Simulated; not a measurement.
## Relaxing NbIr

All numbers below come from DFT PBE, scalar-relativistic, plane waves, PAW. (420 eV cutoff, 14×14×12 k-mesh, Gaussian smearing of 0.10 eV, no spin polarisation)

What was changed: uniaxial strain along c, with a, b and atoms relaxed: -2.0 %.

Spin–orbit coupling is left out, which can shift energies with elements as heavy as these.

Input:

```yaml
crystal:
  lattice:
    - [2.8879592222, 0.0, 0.0]
    - [0.0, 2.8879592222, 0.0]
    - [0.0, 0.0, 3.8118905856]
  atoms:
    - { symbol: Nb, position: [0.5, 0.5, 0.5] }
    - { symbol: Ir, position: [0.0, 0.0, 0.0] }
basis:
  ecutwfc: 420
kpoints:
  mp_grid: { grid: [14, 14, 12] }
hamiltonian:
  xc: pbe
scf:
  occupations: { method: gaussian, width: 0.1 }
output:
  forces: true
  stress: true
  eigenvalues: true
relax:
  adjacent_minimum: "off"
  f_tol: 0.008
  max_steps: 40
  cell: { stress_tol: 0.05, fix: [c, angles] }
```

F is the free energy. Steps run on the plane waves of an earlier cell, but the last one, and at times one on the way, on a freshly chosen basis, so a repeated geometry can differ a little in energy. The held parts of the cell keep their stress, so P needn't end at zero.

Steps:

```json
{"step": "1", "F − F(1) (eV)": "0.0000", "largest force component (eV/Å)": "0.000", "V (Å³/atom)": "15.896", "P (GPa)": "3.02"}
{"step": "2", "F − F(1) (eV)": "0.0013", "largest force component (eV/Å)": "0.000", "V (Å³/atom)": "16.070", "P (GPa)": "0.24"}
{"step": "3", "F − F(1) (eV)": "-0.0003", "largest force component (eV/Å)": "0.000", "V (Å³/atom)": "15.951", "P (GPa)": "2.12"}
{"step": "4", "F − F(1) (eV)": "-0.0003", "largest force component (eV/Å)": "0.000", "V (Å³/atom)": "15.951", "P (GPa)": "2.11"}
```

Relaxed structure:

```
CELL_PARAMETERS angstrom
2.89297 0.00000 0.00000
0.00000 2.89297 0.00000
0.00000 0.00000 3.81189
ATOMIC_POSITIONS crystal
Nb 0.50000 0.50000 0.50000
Ir 0.00000 0.00000 0.00000
```

It takes space group P4/mmm (No. 123, tetragonal). Conventional cell: a = 2.893 Å, b = 2.893 Å, c = 3.812 Å, α = 90.00°, β = 90.00°, γ = 90.00°. Nb (site symmetry 4/mmm) has 8 Ir at 2.80 Å and 4 Nb at 2.89 Å as nearest neighbours. Ir (site symmetry 4/mmm) has 8 Nb at 2.80 Å and 4 Ir at 2.89 Å as nearest neighbours.

The run converged. The run took about 40 core-seconds.